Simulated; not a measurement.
Sensitivity of the gradients in Cs₂H₄Pt to the input

Cell: a computed structure from the Materials Project (it need not be an observed phase), taken as it stands.

Space group P4_2/mnm (No. 136); a = 6.1908, c = 8.8520 Å.

| site | Wyckoff | site symmetry | x | y | z |
| --- | --- | --- | --- | --- | --- |
| Cs | 4d | -4.. | 0.0000 | 0.5000 | 0.2500 |
| H5 | 4e | 2.mm | 0.5000 | 0.5000 | 0.3135 |
| H9 | 4f | m.2m | 0.3114 | 0.6886 | 0.5000 |
| Pt | 2a | m.mm | 0.5000 | 0.5000 | 0.5000 |

One atom of each set is listed.

Reference run. The numbers come from a DFT calculation (PBE, plane waves and PAW, scalar-relativistic, 420 eV cutoff, Γ-centred 5×5×4 k-points, Fermi–Dirac smearing 0.05 eV).

**Question.** The input is changed as follows: `basis.ecutwfc`: not typed → 250 eV. What happens to V_zz (10²¹ V/m²) and η?

**Answer.** 

```tsv
site	V_zz reference	η reference	V_zz changed	η changed
Cs	3.07	0.00	3.10	0.00
H5	1.23	0.03	1.34	0.03
H9	1.23	0.04	1.34	0.04
Pt	66.9	0.03	63.5	0.03
```

The largest change of V_zz is on Pt, from 66.9 to 63.5. In per cent, |V_zz| changes by +1 on Cs, +9 on H, -5 on Pt (all sites that start above 0.5). At these positions the changed run has forces up to 0.3 eV/Å, so its atoms aren't at their own equilibrium. SCF iterations: 7 and 7. New warnings: cutoff below recommended. In the changed run the cutoff of 250 eV lies below the one recommended for these PAW files, so its values aren't converged ones.

On the reference run: Spin–orbit coupling is left out, which by the program's warning shifts gradients at and beside heavy atoms such as Pt by some per cent, and by up to a factor of two.

Of two timed runs behind this (inputs of 14 atoms), the shorter needed 7.7 s of wall time and the longer 15 s, on one thread of Intel Xeon 6975P-C (Granite Rapids). Launch command: `dft run input.yaml --threads 1 --pin off --max-ram 2560MiB --backend cpu --events-out ev --progress --plain --runs-dir out`. The hosts were shared, and the program was a development build.
